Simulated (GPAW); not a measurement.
Crystal: BaFeO3.

```
CELL_PARAMETERS angstrom
4.02000 0.00000 0.00000
0.00000 4.02000 0.00000
0.00000 0.00000 4.02000
ATOMIC_POSITIONS crystal
Ba 0.00000 0.00000 0.00000
Fe 0.50000 0.50000 0.50000
O 0.50000 0.00000 0.50000
O 0.00000 0.50000 0.50000
O 0.50000 0.50000 0.00000
```

Program: GPAW 26.7.0. Alike in all runs: task band structure; potentials or basis PAW data sets generated in the run's folder for this functional, pw; spin collinear, ferromagnetic start; cell as given; k mesh 6 × 6 × 6; cutoff (eV) 800; smearing fermi-dirac 0.05 eV.

Q: Order these runs on this cell by their pressure, lowest first.
A. level PBEsol+U; U Fe d U = 2 eV
B. level PBEsol+U; U Fe d U = 6 eV
C. level PBEsol+U; U Fe d U = 8 eV
D. level PBEsol+U; U Fe d U = 4 eV
E. level PBEsol

A: E (-10.5 GPa), A (-8.1 GPa), D (-5.4 GPa), B (-2.9 GPa), C (-1.2 GPa).

Caveats: a cell with one magnetic atom can't hold antiferromagnetic order, which such compounds often take.

Wall-clock times with 5 atoms in the input: PBEsol band structure, 4 min; PBEsol+U band structure (4 runs), 3.9 to 4.2 min each. They ran on one thread of Arm Neoverse V2. The times give a sense of scale, and aren't a controlled comparison. The hosts were shared with other jobs, which can slow a run.
